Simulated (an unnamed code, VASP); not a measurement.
**Two plane-wave programs on MgSn**

```
Sn Mg
1.0
     0.00000    2.99680    2.99680
     2.99680    0.00000    2.99680
     2.99680    2.99680    0.00000
Sn Mg
1 1
Direct
  0.50000 0.50000 0.50000
  0.00000 0.00000 0.00000
```

The cell comes from a database or a generator and needn't be the stable form of this composition.

Alike in both runs: task single point; functional PBE; k mesh 8 × 8 × 8; occupations fermi-dirac, width 0.05 eV; no spin polarisation.

```csv
,VASP,unnamed code
version,VASP 6.6.1,unnamed code
potentials or method,"VASP PAW PBE potentials, release 64 (Sn_d, Mg)",unnamed-code PAW
plane-wave cutoff (eV),520,420
valence electrons in the cell,16,24
```

VASP gave:

| Property | Result |
| --- | --- |
| gap on the k mesh at the Fermi level (eV) | none |
| pressure (GPa) | -0.1 |

Problem. What did the unnamed code give for the same quantities?

Solution. gap on the k mesh at the Fermi level (eV): none; pressure (GPa): 0.0.

A gap of «none» marks a metal or a gap that the smearing closes. The functional is the same, so the differences come from potentials, cutoffs and numerics. The two sets of potentials don't hold the same shells in valence.

Time and hardware:

- unnamed code: 1.4 s of wall time on 2 threads of an Arm Neoverse V2, started by `dft run input.yaml --threads 2 --pin off --max-ram 5120MiB --backend cpu --events-out ev --progress --plain --runs-dir out`.

Each time is that of a single run on a shared host, so it is rough. A run may also have computed things that aren't shown. The unnamed code was a development build.
